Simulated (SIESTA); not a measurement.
AgI (Iodargyrite):

```xyz
4
Lattice="4.5900 0.0000 0.0000 -2.2950 3.9751 0.0000 0.0000 0.0000 7.5200" Properties=species:S:1:pos:R:3 pbc="T T T"
I     0.0000    2.6500    3.7600
I     2.2950    1.3250    0.0000
Ag    0.0000    2.6500    0.9776
Ag    2.2950    1.3250    4.7376
```

Base run:

```yaml
Program: SIESTA 5.4.2
Functional: PBEsol
Potentials_or_basis: PseudoDojo 0.4 standard (PBEsol files)
Basis: DZP (energy shift 0.003 Ry; two zetas on semicore shells)
Grid_cutoff: 800 Ry
Energy_shift: 0.003 Ry
k_mesh: 7 × 7 × 4
Occupations: fermi-dirac, width 0.05 eV
Spin: no spin polarisation
```

Its results: band gap on the k mesh 1.63 eV, direct; pressure -0.2 GPa; largest force 0.102 eV/Å.

Task: After a change of settings the same cell gave: band gap on the k mesh 1.77 eV, direct; pressure 0.5 GPa; largest force 0.098 eV/Å. Which change was it?
A. functional from PBEsol to BLYP; potentials or basis from PseudoDojo 0.4 standard (PBEsol files) to PseudoDojo 0.4 standard (PBE files)
B. functional from PBEsol to LDA; potentials or basis from PseudoDojo 0.4 standard (PBEsol files) to PseudoDojo 0.4 standard (LDA files)
C. functional from PBEsol to AM05

Result: C.

Caveats: short orbitals over semicore shells can move pressures by several GPa; spin-orbit coupling is left out, which moves the levels of the heavy elements; the basis of atomic orbitals isn't converged, which shifts pressures, moduli and gaps; the potentials were made for another functional, which shifts forces and pressure (some runs).

Run times: 5 timed runs behind this (inputs of 4 atoms) took 34 to 91 s of wall time each (median 68 s), on one thread of various AMD EPYC and Intel Xeon processors. For example: BLYP band structure, 34 s; AM05 band structure, 40 s; LDA band structure, 68 s; PBEsol single point, 91 s. Launch command of the longest: `siesta < AgI.fdf > AgI.out 2>&1`. Each time covers all that its run computed. The hosts were shared with other jobs.
